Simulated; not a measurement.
Runs of the program on HgSe. It takes space group F-43m (No. 216, cubic). Conventional cell: a = 6.078 Å, b = 6.078 Å, c = 6.078 Å, α = 90.00°, β = 90.00°, γ = 90.00°. Hg (site symmetry -43m) is surrounded by 4 Se at 2.63 Å. Se (site symmetry -43m) has 4 Hg at 2.63 Å as nearest neighbours.

```tsv
task	level	potentials or basis	spin	cell	k mesh	cutoff (eV)	smearing	driver	optimizer	fmax	steps	filter	other keys	mesh quality	gap on the mesh (eV)	pressure (GPa)	moment (μB)
electron localisation function	exchange-only PBE+D3(BJ)	NC	off	volume scaled by 0.8	8 × 8 × 8	1170	fermi-dirac 0.05 eV	chain	-	-	-	-	-	not flagged	none	39.4	-
relaxation of cell and atoms	PBE	SPMS NC	collinear, random start	relaxed	6 × 6 × 6	816	methfessel-paxton 0.1 eV	calculator	FIRE	0.05	30	UnitCellFilter	-	not flagged	-	-0.2	0.00
relaxation of the atoms	LDA	built-in PAW earlier set	off	atoms relaxed from: atoms moved at random, drawn with an rms of 0.05 Å	6 × 6 × 6	690	cold 0.01 eV	chain	-	-	-	-	-	not flagged	none	-0.3	-
single point	r2SCANh	as the typed override names	non-collinear, program default start, SOC	volume scaled by 0.92	4 × 4 × 4	550	fermi-dirac 0.05 eV	calculator	-	-	-	-	hamiltonian.pseudopotentials = kind paw_fr; …	coarse	none	(a)	0.00
```

**Question.** Estimate the missing entries.

**Answer.** (a) 8.6.

Caveats: some runs use coarse meshes; the thresholds are loose for stress (some runs); the potentials were made for another functional, which shifts forces and pressure (some runs); pairwise dispersion overbinds metals, which lowers pressure and volume (some runs); the dispersion damping was fitted for another functional or another form of the correction (some runs); the starting moments weren't kept (some runs).

A k mesh can miss the band edges, and rows without SOC leave out spin-orbit coupling on Hg, Se.

A gap of «none» marks a metal or a gap under the smearing width.

Cost: 4 timed runs behind this (inputs of 2 atoms) took 7.2 to 94 s of wall time each, on 2 threads of Arm Neoverse V1. Among them: LDA relaxation, 46 s; PBE cell relaxation, 55 s; r2SCANh single point, 94 s. Each time covers all that its run computed. The hosts were shared, so the times are rough. The program was a development build.
